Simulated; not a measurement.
Input, command and steps of a relaxation.

```yaml
crystal:
  lattice:
    - [1.854210444, 1.070528899, 6.148812349]
    - [-1.854210444, 1.070528899, 6.148812349]
    - [0.0, -2.141057798, 6.148812349]
  atoms:
    - { symbol: "Y", position: [0.2416937005, 0.2416937005, 0.2416937005] }
    - { symbol: "Y", position: [0.7583062995, 0.7583062995, 0.7583062995] }
    - { symbol: O, position: [0.1211068021, 0.1211068021, 0.1211068021] }
    - { symbol: O, position: [0.8788931979, 0.8788931979, 0.8788931979] }
    - { symbol: F, position: [0.3694657438, 0.3694657438, 0.3694657438] }
    - { symbol: F, position: [0.6305342562, 0.6305342562, 0.6305342562] }
basis:
  ecutwfc: 420
kpoints:
  mp_grid: { grid: [6, 6, 6] }
hamiltonian:
  xc: pbe
scf:
  occupations: { method: gaussian, width: 0.02 }
output:
  forces: true
  stress: true
  eigenvalues: true
  write_density: true
  write_potential: true
  elf: true
  volumetric_format: npy
relax:
  adjacent_minimum: "off"
  f_tol: 0.01
  max_steps: 30
  cell: { stress_tol: 0.1, fix: [volume] }
```

```bash
dft run input.yaml --threads 1 --pin off --max-ram 2560MiB --backend cpu --events-out ev --progress --plain --runs-dir out
```

These are results of DFT PBE, scalar-relativistic, plane waves, PAW, not measurements.

The volume is held at 0.91 times that of the relaxed cell.

Of 5 frames 4 are shown, positions in Å and forces in eV/Å; the SCF threshold varies from step to step. Steps run on the plane waves of an earlier cell, with a Pulay correction in the pressure. The basis is chosen afresh for the last frame, the zero of the energies, and at times for earlier ones too; energy and pressure step there, also at an unchanged geometry.

```xyz
6
Lattice="1.8542 1.0705 6.1488 -1.8542 1.0705 6.1488 0.0000 -2.1411 6.1488" Properties=species:S:1:pos:R:3:forces:R:3 pbc="T T T" step=1 free_energy_over_end_meV_per_atom=0.21 pressure_GPa=15.45
Y     0.0000    0.0000    4.4584    0.0000    0.0000    0.1579
Y     0.0000    0.0000   13.9880    0.0000    0.0000   -0.1579
O     0.0000    0.0000    2.2340    0.0000    0.0000   -0.0283
O     0.0000    0.0000   16.2124    0.0000    0.0000    0.0283
F     0.0000    0.0000    6.8153    0.0000    0.0000   -0.0107
F     0.0000    0.0000   11.6311    0.0000    0.0000    0.0107
6
Lattice="1.8552 1.0711 6.1423 -1.8552 1.0711 6.1423 0.0000 -2.1422 6.1423" Properties=species:S:1:pos:R:3:forces:R:3 pbc="T T T" step=2 free_energy_over_end_meV_per_atom=0.08 pressure_GPa=15.27
Y     0.0000    0.0000    4.4618    0.0000    0.0000   -0.0682
Y     0.0000    0.0000   13.9651    0.0000    0.0000    0.0682
O     0.0000    0.0000    2.2303    0.0000    0.0000   -0.0452
O     0.0000    0.0000   16.1966    0.0000    0.0000    0.0452
F     0.0000    0.0000    6.8090    0.0000    0.0000   -0.0376
F     0.0000    0.0000   11.6179    0.0000    0.0000    0.0376
6
Lattice="1.8554 1.0712 6.1412 -1.8554 1.0712 6.1412 0.0000 -2.1424 6.1412" Properties=species:S:1:pos:R:3:forces:R:3 pbc="T T T" step=3 free_energy_over_end_meV_per_atom=0.01 pressure_GPa=15.30
Y     0.0000    0.0000    4.4591    0.0000    0.0000   -0.0005
Y     0.0000    0.0000   13.9646    0.0000    0.0000    0.0005
O     0.0000    0.0000    2.2276    0.0000    0.0000   -0.0126
O     0.0000    0.0000   16.1962    0.0000    0.0000    0.0126
F     0.0000    0.0000    6.8058    0.0000    0.0000   -0.0127
F     0.0000    0.0000   11.6179    0.0000    0.0000    0.0127
6
Lattice="1.8555 1.0713 6.1405 -1.8555 1.0713 6.1405 0.0000 -2.1425 6.1405" Properties=species:S:1:pos:R:3:forces:R:3 pbc="T T T" step=5 free_energy_over_end_meV_per_atom=0.00 pressure_GPa=15.29
Y     0.0000    0.0000    4.4586    0.0000    0.0000    0.0029
Y     0.0000    0.0000   13.9627    0.0000    0.0000   -0.0029
O     0.0000    0.0000    2.2262    0.0000    0.0000   -0.0013
O     0.0000    0.0000   16.1951    0.0000    0.0000    0.0013
F     0.0000    0.0000    6.8038    0.0000    0.0000   -0.0016
F     0.0000    0.0000   11.6176    0.0000    0.0000    0.0016
```

The run took 24 s on 1 thread of Arm Neoverse V1, with other jobs on the host, peak memory 0.37 GiB.